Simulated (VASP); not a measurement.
LaAgSb2:

```
CELL_PARAMETERS angstrom
4.40346 0.00000 0.00000
0.00000 4.40346 0.00000
0.00000 0.00000 11.06682
ATOMIC_POSITIONS crystal
La 0.00000 0.50000 0.26299
La 0.50000 0.00000 0.73701
Ag 0.00000 0.00000 0.00000
Ag 0.50000 0.50000 0.00000
Sb 0.00000 0.50000 0.83331
Sb 0.50000 0.00000 0.16669
Sb 0.00000 0.00000 0.50000
Sb 0.50000 0.50000 0.50000
```

The cell is a database's computed one.

| Item | Value |
| --- | --- |
| Program | VASP 6.6.1 |
| Task | relaxation of cell and atoms |
| Functional | PBE |
| Dispersion | D3(BJ) |
| Potentials or basis | VASP PAW PBE potentials, release 64 (La, Ag, Sb) |
| Cutoff | 600 eV |
| k mesh | 8 × 8 × 4 |
| Occupations | methfessel-paxton, width 0.1 eV |
| Spin | no spin polarisation |

At the start: pressure -2.6 GPa; volume 26.82 Å³/atom.

Task: How do energy, volume and symmetry change on relaxing?

Result: Over 10 steps the energy falls by 13.8 meV/atom and the volume is 25.59 Å³/atom (-4.6 %); space group P4/nmm (No. 129, to 0.05 Å).

Step by step:
```
step  energy change (eV)  largest force (eV/Å)  pressure (GPa)  volume (Å³)
   1              0.0000                0.2258           -2.57       214.59
   2             -0.0536                0.3939            1.82       201.51
   3             -0.0753                0.3316            0.13       205.92
   4             -0.0913                0.2468            0.12       205.56
   5             -0.1093                0.0659            0.07       204.59
   6             -0.1094                0.0604            0.08       204.53
   7             -0.1101                0.0137           -0.10       205.03
   8             -0.1101                0.0156           -0.10       204.99
   9             -0.1100                0.0129            0.10       204.49
  10             -0.1102                0.0050            0.01       204.76
```

Final structure:
```
La Ag Sb
1.0
     4.37503    0.00000    0.00000
     0.00000    4.37503    0.00000
     0.00000    0.00000   10.69740
La Ag Sb
2 2 4
Direct
  0.00000 0.50000 0.25945
  0.50000 0.00000 0.74055
  0.00000 0.00000 0.00000
  0.50000 0.50000 0.00000
  0.00000 0.50000 0.82694
  0.50000 0.00000 0.17306
  0.00000 0.00000 0.50000
  0.50000 0.50000 0.50000
```

Caveat: pairwise dispersion overbinds metals, which lowers pressure and volume.

Cost: the PBE+D3(BJ) cell relaxation behind this (8 atoms in its input) took 18 min of wall time on 2 MPI ranks of Intel Xeon 6975P-C (Granite Rapids). Launch command: `mpirun -np 2 vasp_std > vasp.out`. The host was shared, so the time is rough.
